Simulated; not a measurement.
**TiRh under strains and displacements**

Theory: DFT PBE, scalar-relativistic, plane waves, PAW.

Cutoff 420 eV; k points 14×14×14 on the computed 2-atom cell (Γ-centred); Gaussian smearing, width 0.10 eV; no spin polarisation.

Reference cell:

```yaml
crystal:
  lattice:
    - [3.11520, 0.00000, 0.00000]
    - [0.00000, 3.11520, 0.00000]
    - [0.00000, 0.00000, 3.11520]
  atoms:
    - { symbol: Ti, position: [0.50000, 0.50000, 0.50000] }
    - { symbol: Rh, position: [0.00000, 0.00000, 0.00000] }
```

Each variant moves atoms of this cell by the vectors given, if any (Å), and then applies a symmetric strain (tensor components, Cartesian axes). The reference cell isn't relaxed at this level. Energies are per atom at zero smearing, counted from the lowest variant. Pressure is positive in compression.

1. strain (xx yy zz yz xz xy, %) 1.48 1.48 1.48 0.00 0.00 0.00
2. strain (xx yy zz yz xz xy, %) -1.21 -1.21 -1.21 0.00 0.00 0.00
3. strain (xx yy zz yz xz xy, %) 1.89 1.89 1.89 0.00 0.00 0.00
4. strain (xx yy zz yz xz xy, %) -3.92 -3.92 -3.92 0.00 0.00 0.00
5. strain (xx yy zz yz xz xy, %) -2.02 -2.02 -2.02 0.00 0.00 0.00

| variant | ΔE (meV/atom) | P (GPa) | space group |
| --- | --- | --- | --- |
| 1 | 12.4 | -8.32 | Pm-3m |
| 2 | 0.0 | 6.22 | Pm-3m |
| 3 | 23.3 | -10.05 | Pm-3m |
| 4 | 117.4 | 27.57 | Pm-3m |
| 5 | 20.0 | 11.84 | Pm-3m |

Time and hardware: 5 timed runs behind this (PBE single point; inputs of 2 atoms) took 4.3 to 6.6 s of wall time each (median 5.8 s), on one thread (processor not recorded). Launch command: `dft run input.yaml --threads 1 --pin off --max-ram 1331MiB --backend cpu --events-out ev --progress --plain --runs-dir out`. The program was a development build.
